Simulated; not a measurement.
# TiMo under changes of volume

One of the cells (15.989 Å³/atom); the others are scaled copies at fixed shape and fractional positions:

```
CELL_PARAMETERS angstrom
1.59357 -2.36042 0.00000
1.59357 2.36042 0.00000
0.00000 0.00000 4.25072
ATOMIC_POSITIONS crystal
Mo 0.00000 0.00000 0.00000
Ti 0.50000 0.50000 0.50000
```

The cell comes from a database or a generator and needn't be the stable form of this composition.

```yaml
Program: an electronic-structure code
Functional: r2SCAN
Potentials_or_basis: all-electron LAPW, scalar-relativistic
Cutoff: 263 eV (chosen from the basis error)
Basis_error_allowed: 0.001 eV/atom
k_mesh: 10 × 10 × 6
Occupations: fermi-dirac, width 0.05 eV
Spin: no spin polarisation
```

| volume (Å³/atom) | energy over the lowest point (meV/atom) | pressure (GPa) |
| --- | --- | --- |
| 15.030 | ? | ? |
| 15.350 | 7.37 | 5.8 |
| 15.669 | 0.00 | 1.7 |
| 15.989 | 0.37 | -2.0 |
| 16.309 | 7.80 | -5.3 |
| 16.629 | 21.65 | -8.4 |
| 16.948 | 41.31 | -11.1 |

What does the run at 15.030 Å³/atom give?

Energy over the lowest point 23.19 meV/atom; pressure 10.2 GPa.

Worked out: A Birch-Murnaghan fit of order 3 (a polynomial in V^(-2/3)) to the other rows has its minimum at 15.81 Å³/atom with B0 = V·E''(V) = 184 GPa and B' = 3.6 at fixed shape and positions, which overstates the stiffness. It gives 23.27 meV/atom at 15.030 Å³/atom, against the run's 23.19, and -dE/dV = 10.2 GPa, against 10.2.

Energies are extrapolated to zero smearing.

Run times: 7 timed runs behind this (r2SCAN single point; inputs of 2 atoms) needed 21 to 23 s of wall time each (median 21 s), on one thread of Intel Xeon Platinum 8488C (Sapphire Rapids). Launch command: `dft run input.yaml --threads 1 --pin off --max-ram 3072MiB --backend cpu --events-out ev --progress --plain --runs-dir out`. The hosts were shared, so the times are rough. The program was a development build.
